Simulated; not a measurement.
**Be2C: the band gap up the ladder of functionals**

An exercise on one series of results from a longer session: the logs are not shown, and one member is left open.

The runs shown are made with an electronic-structure code. PAW datasets, plane waves. The values are computed, spin-unpolarised, and not measurements.

## The structure to begin with

The cell was relaxed beforehand with r2SCAN.

It is cubic, Fm-3m (No. 225); conventional cell a = 4.321 Å, 6.72 Å³ an atom. Around Be lie 4 C at 1.87 Å; around C lie 8 Be at 1.87 Å.

The structure in full:

```cif
data_structure
_symmetry_space_group_name_H-M 'P 1'
_symmetry_Int_Tables_number 1
_cell_length_a 3.0554
_cell_length_b 3.0554
_cell_length_c 3.0554
_cell_angle_alpha 60.000
_cell_angle_beta 60.000
_cell_angle_gamma 60.000
_cell_volume 20.17
loop_
_atom_site_label
_atom_site_type_symbol
_atom_site_fract_x
_atom_site_fract_y
_atom_site_fract_z
_atom_site_occupancy
Be1 Be 0.75000 0.75000 0.75000 1
Be2 Be 0.25000 0.25000 0.25000 1
C1 C 0.00000 0.00000 0.00000 1
```

Set-up of the first run:

File input.yaml:

```yaml
crystal:
  lattice:
    - [0.0, 2.1604856457, 2.1604856457]
    - [2.1604856457, 0.0, 2.1604856457]
    - [2.1604856457, 2.1604856457, 0.0]
  atoms:
    - { symbol: Be, position: [0.75, 0.75, 0.75] }
    - { symbol: Be, position: [0.25, 0.25, 0.25] }
    - { symbol: C, position: [0.0, 0.0, 0.0] }
kpoints:
  mp_grid: { grid: [10, 10, 10] }
  band_path:
    path:
      - [[0.0, 0.0, 0.0], [0.5, -4.937980131886e-35, 0.5], [0.625, 0.25, 0.625]]
      - [[0.375, 0.375, 0.75], [0.0, 0.0, 0.0], [0.5, 0.5, 0.5], [0.5, 0.25, 0.75], [0.5, -4.937980131886e-35, 0.5]]
    npoints: 10
hamiltonian:
  xc: pbe
scf:
  occupations: { method: fermi_dirac, width: 0.02 }
  n_extra_bands: 4
output:
  forces: true
  stress: true
  eigenvalues: true
```

Started as:

```
> dft run input.yaml --threads 2 --pin off --max-ram 29491MiB --backend cpu --events-out ev --progress --plain --runs-dir out
```

Steps of the session up to this table: PBE band path; r2SCAN at the same geometry; HSE06; Single point with PBE0; LDA; G0W0 on PBE; One-shot GW from PBE; DDH-PBE0; Single point with r2SCAN0; Single point with Hartree-Fock.

One of the session's tables, all rows but one given; the rest of the session is left out.

```
                     level  gap (eV)
                       PBE      1.17
                    r2SCAN      1.53
                     HSE06      1.91
                      PBE0      2.60
                       LDA      1.19
 G0W0@PBE (60 empty bands)      1.86
G0W0@PBE (149 empty bands)         ?
                  DDH-PBE0      1.98
                   r2SCAN0      2.81
              Hartree-Fock      7.86
```

**Question.** Estimate the row for G0W0@PBE (149 empty bands).

The run gave: gap (eV): 2.00. In the column «gap (eV)» it lies between DDH-PBE0 (1.98) and PBE0 (2.60).

Meshes: PBE 10×10×10, r2SCAN 10×10×10, HSE06 8×8×8, PBE0 8×8×8, LDA 10×10×10, DDH-PBE0 8×8×8, r2SCAN0 8×8×8, Hartree-Fock 8×8×8

What this shows: The gap runs from 1.17 eV (PBE) to 7.86 eV (Hartree-Fock). Against G0W0@PBE, PBE is short by 0.83 eV, at 59 % of it, and r2SCAN 76 %. PBE0 lies 0.69 eV above HSE06, which differs from it by screening the long-range exchange. Hartree-Fock lies above G0W0@PBE by 5.9 eV. G0W0 here is at a finite number of bands, screening cutoff and k mesh, not at the basis limit.

Caveats from the session: Warnings in the runs' records: stress scf threshold loose, stress exchange threshold loose.

Timing: 10 timed runs behind this (inputs of 3 atoms) needed 0.6 to 20 s of wall time each (median 13 s), on 2 threads of AMD EPYC 7R13 (Zen 3), plus one NVIDIA H100 GPU for 7 of the runs. Of these: LDA single point, 0.6 s on 2 threads; PBE band structure, 0.7 s on 2 threads; r2SCAN single point, 1.1 s on 2 threads; PBE0 single point, 14 s on one NVIDIA H100 GPU, with 2 threads; HSE06 single point, 15 s on one NVIDIA H100 GPU, with 2 threads; r2SCAN0 single point, 17 s on one NVIDIA H100 GPU, with 2 threads. Each time covers all that its run computed. The hosts were shared, so the times are rough. The program was a development build.
